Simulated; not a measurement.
The system is YSe.

```
CELL_PARAMETERS angstrom
0.00000 2.85150 2.85150
2.85150 0.00000 2.85150
2.85150 2.85150 0.00000
ATOMIC_POSITIONS crystal
Y 0.50000 0.50000 0.50000
Se 0.00000 0.00000 0.00000
```

Program: an electronic-structure code. Alike in all runs: task band structure; potentials or basis built-in PAW; no spin polarisation; cell as given; k mesh 8 × 8 × 8; cutoff (eV) 420; smearing fermi-dirac 0.05 eV.

Question: Order these runs on this cell by their pressure, lowest first.
A. level LDA+U; U Y d U = 6 eV; hubbard projectors ortho-atomic (the default); double counting fll (the default)
B. level LDA+U; U Y d U = 3 eV; hubbard projectors ortho-atomic (the default); double counting fll (the default)
C. level LDA+U; U Y d U = 8 eV; hubbard projectors ortho-atomic (the default); double counting fll (the default)
D. level LDA
E. level LDA+U; U Y d U = 5 eV; hubbard projectors ortho-atomic (the default); double counting fll (the default)

Answer: D (-2.7 GPa), B (0.9 GPa), E (3.8 GPa), A (5.3 GPa), C (9.1 GPa).

Caveats: the PAW data sets come from PBE, with cores solved anew for the run's functional, which leaves a small shift of forces and pressure; U without spin polarisation on a metal has little footing (some runs).

Wall time of the runs with 2 atoms in the input: LDA band structure, 2.8 s; LDA+U band structure (4 runs), 2.9 to 3.2 s each. They ran on 2 threads of Arm Neoverse V1. Launch command: `dft run input.yaml --threads 2 --pin off --max-ram 5632MiB --backend cpu --events-out ev --progress --plain --runs-dir out`. This isn't a like-for-like benchmark. The hosts were shared, and the program was a development build.
